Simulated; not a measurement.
Write the native input for the program that does the following.

| Item | Value |
| --- | --- |
| Task | single point |
| Functional | PBE |
| Potentials or basis | built-in PAW |
| Cutoff | 420 eV (not typed: the program's choice for these potentials) |
| k mesh | 8 × 8 × 8 |
| Occupations | gaussian, width 0.023 eV |
| Spin | collinear spin, ferromagnetic start |
| Starting moments | [4.0, 4.0, 4.0, 0.0] μB |

The system is Mn3Si.

```
CELL_PARAMETERS angstrom
0.00000 2.86100 2.86100
2.86100 0.00000 2.86100
2.86100 2.86100 0.00000
ATOMIC_POSITIONS crystal
Mn 0.75000 0.75000 0.75000
Mn 0.25000 0.25000 0.25000
Mn 0.50000 0.50000 0.50000
Si 0.00000 0.00000 0.00000
```

One way to write it, as run:

input.yaml

```yaml
crystal:
  lattice:
    - [0.0, 2.861, 2.861]
    - [2.861, 0.0, 2.861]
    - [2.861, 2.861, 0.0]
  atoms:
    - { symbol: Mn, position: [0.75, 0.75, 0.75], spin: 4.0 }
    - { symbol: Mn, position: [0.25, 0.25, 0.25], spin: 4.0 }
    - { symbol: Mn, position: [0.5, 0.5, 0.5], spin: 4.0 }
    - { symbol: Si, position: [0.0, 0.0, 0.0] }
hamiltonian:
  xc: pbe
  pseudopotentials: { kind: paw }
magnetization:
  spin_polarized: true
kpoints:
  mp_grid: { grid: [8, 8, 8] }
scf:
  occupations: { method: gaussian, width: 0.023 }
output:
  forces: true
  stress: true
  eigenvalues: true
```

Potentials or basis: built-in PAW.

Command:

```console
$ dft run input.yaml --threads 2 --pin off --max-ram 5632MiB --backend cpu --events-out ev --progress --plain --runs-dir out
```

It gave:

| Item | Value |
| --- | --- |
| Pressure | -8.1 GPa |
| Band gap on the k mesh | none (metal or under the smearing width) |
| Net moment | 1.01 μB per cell |
| Absolute moment | 4.60 μB per cell |
| Site moments | Mn -0.84, +2.61; Si +0.04 μB |

Caveat: the starting moments weren't kept.

Wall time 14 s on 2 threads of Intel(R) Xeon(R) Platinum 8375C CPU @ 2.90GHz (Ice Lake) (shared host), peak memory 0.59 GiB.
